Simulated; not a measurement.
## Debugging a calculation of Al3GaN4

Intended: Al3GaN4, PBE, plane waves and PAW. The input:

```yaml
crystal:
  lattice:
    - [5.0376935905, 0.0, 0.0]
    - [0.0, 3.12543778, 0.0]
    - [-0.0033559659, 0.0, 5.4111720837]
  atoms:
    - { symbol: Al, position: [0.50009873, 0.5, 0.16728039] }
    - { symbol: Al, position: [0.00076357, 0.5, 0.83496431] }
    - { symbol: Al, position: [0.00088655, 0.0, 0.3315828] }
    - { symbol: Ga, position: [0.49971489, 0.0, 0.66616374] }
    - { symbol: "N", position: [0.11013543, 0.0, 0.66629554] }
    - { symbol: "N", position: [0.12258652, 0.5, 0.16717386] }
    - { symbol: "N", position: [0.62590355, 0.5, 0.84127752] }
    - { symbol: "N", position: [0.62350976, 0.0, 0.32526284] }
basis:
  ecutwfc: 420
kpoints:
  mp_grid: { grid: [6, 8, 4] }
hamiltonian:
  xc: pbe
scf:
  occupations: { method: gaussian, width: 0.02 }
output:
  forces: true
  stress: true
  eigenvalues: true
magnetization:
  spin_orbit: true
```

Command:

```bash
dft run input.yaml --threads 2 --pin off --max-ram 5120MiB --backend cpu --events-out ev --progress --plain --runs-dir out
```

From the log:

```text
Error: inconsistent input (magnetization.spin_orbit, magnetization.noncollinear): true requires noncollinear: true — spin–orbit coupling acts on 2-spinor wavefunctions; set both flags
```

Question: What is wrong, and how is it cured?

Answer: The fault is spin-orbit coupling without non-collinear spin. The coupling acts on two-component spinors. The cure is the spin-orbit key removed, as no coupling was intended (to keep it, non-collinear spin must be switched on).

Mended input, as a difference:

```diff
-magnetization:
-  spin_orbit: true
```

The mended run converges, with a pressure of 5.01 GPa, a gap on the mesh of 3.58 eV.

Time of the mended run: 14 s on 2 threads of Intel(R) Xeon(R) Processor @ 2.70GHz, with other jobs on the host, peak memory 0.45 GiB.